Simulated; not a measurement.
Space group I4/mmm (No. 139). a = 4.459 Å, b = 4.459 Å, c = 11.258 Å, α = 90.00°, β = 90.00°, γ = 90.00°
```json
{"atom": "Sr", "site": "2a", "symmetry": "4/mmm", "x": "0.0000", "y": "0.0000", "z": "0.0000"}
{"atom": "Al", "site": "4d", "symmetry": "-4m2", "x": "0.0000", "y": "0.5000", "z": "0.2500"}
{"atom": "Al", "site": "4e", "symmetry": "4mm", "x": "0.0000", "y": "0.0000", "z": "0.3838"}
```

Equation of state of this SrAl4 structure (not necessarily the ground state), with shape and atoms relaxed at each volume where symmetry leaves them free. It has no gap at any of these volumes. These are results of an electronic-structure code, DFT PBE, scalar-relativistic, plane waves, PAW, not measurements.

Settings: cutoff 420 eV, Γ-centred mesh 12×12×12 on the computed 5-atom cell, Gaussian smearing of 0.10 eV; no spin polarisation.

```csv
V (Å³/atom),E − E(largest V) (meV/atom),P (GPa)
19.696,35.08,8.85
20.368,3.80,6.11
21.039,-16.74,3.75
21.711,-28.05,1.73
22.382,-31.51,0.00
23.053,-28.31,-1.47
23.725,-19.40,-2.74
24.620,0.00,-4.15
```

Q: Fit a third-order Birch–Murnaghan equation to E(V).

A: V0 = 22.38 Å³/atom, B0 = 53 GPa, B0' = 4.2.

Wall-clock times with 5 atoms in the input, where recorded: PBE fixed-volume relaxation (7 runs), 26 to 39 s each; PBE cell relaxation, 37 s. They ran on one thread of Intel Xeon 6975P-C (Granite Rapids). Each time covers all that its run computed. The hosts were shared with other jobs. The program was a development build.
